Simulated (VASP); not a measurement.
# InTe: core levels with PBEsol

Crystal: InTe.

```
In Te
1.0
     0.00000    6.16000    6.16000
     6.16000    0.00000    6.16000
     6.16000    6.16000    0.00000
In Te
8 8
Direct
  0.00000 0.00000 0.00000
  0.00000 0.00000 0.50000
  0.00000 0.50000 0.00000
  0.00000 0.50000 0.50000
  0.50000 0.00000 0.00000
  0.50000 0.00000 0.50000
  0.50000 0.50000 0.00000
  0.50000 0.50000 0.50000
  0.25000 0.25000 0.25000
  0.25000 0.25000 0.75000
  0.25000 0.75000 0.25000
  0.25000 0.75000 0.75000
  0.75000 0.25000 0.25000
  0.75000 0.25000 0.75000
  0.75000 0.75000 0.25000
  0.75000 0.75000 0.75000
```

```
Program                : VASP 6.6.1
Task                   : core levels
Functional             : PBEsol
Potentials or basis    : VASP PAW PBE potentials, release 64 (In_d, Te)
Cutoff                 : 520 eV
k mesh                 : 5 × 5 × 5
Occupations            : methfessel-paxton, width 0.1 eV
Spin                   : no spin polarisation
Further INCAR settings : ALGO = Normal; EDIFF = 1e-06; NELECT = 152.5
```

```
Band gap on the k mesh : none (metal or under the smearing width)
```

Levels at points of the mesh, in eV from the Fermi level:
```tsv
k point	band 74	band 75	band 76	band 77	band 78	band 79
(0.00, 0.00, 0.00)	-1.43	-1.43	-1.43	0.90	0.90	0.90
```

Core levels (eV, on the scale of the bands):
| atom | levels |
| --- | --- |
| 1 In | 1s -27770.8, 2s -4175.6, 2p -3750.0, 3s -798.0, 3p -658.7, 3d -443.8, 4s -115.2, 4p -72.9 |
| 2 In | 1s -27737.1, 2s -4143.6, 2p -3717.6, 3s -777.5, 3p -638.0, 3d -421.7, 4s -108.7, 4p -67.2 |
| 3 In | 1s -27737.1, 2s -4143.6, 2p -3717.6, 3s -777.5, 3p -638.0, 3d -421.7, 4s -108.7, 4p -67.2 |
| 4 In | 1s -27737.1, 2s -4143.6, 2p -3717.6, 3s -777.5, 3p -638.0, 3d -421.7, 4s -108.7, 4p -67.2 |
| 5 In | 1s -27737.1, 2s -4143.6, 2p -3717.6, 3s -777.5, 3p -638.0, 3d -421.7, 4s -108.7, 4p -67.2 |
| 6 In | 1s -27737.1, 2s -4143.6, 2p -3717.6, 3s -777.5, 3p -638.0, 3d -421.7, 4s -108.7, 4p -67.2 |

Run time: 3.3 min on 8 MPI ranks on Intel(R) Xeon(R) Platinum 8488C (Sapphire Rapids), with other jobs on the host, peak memory 0.9 GiB a rank.

Caveat: the cell is charged against a uniform background, so pressure and absolute levels hang on convention. The run has no spin-orbit coupling, so splittings on Te are missing.
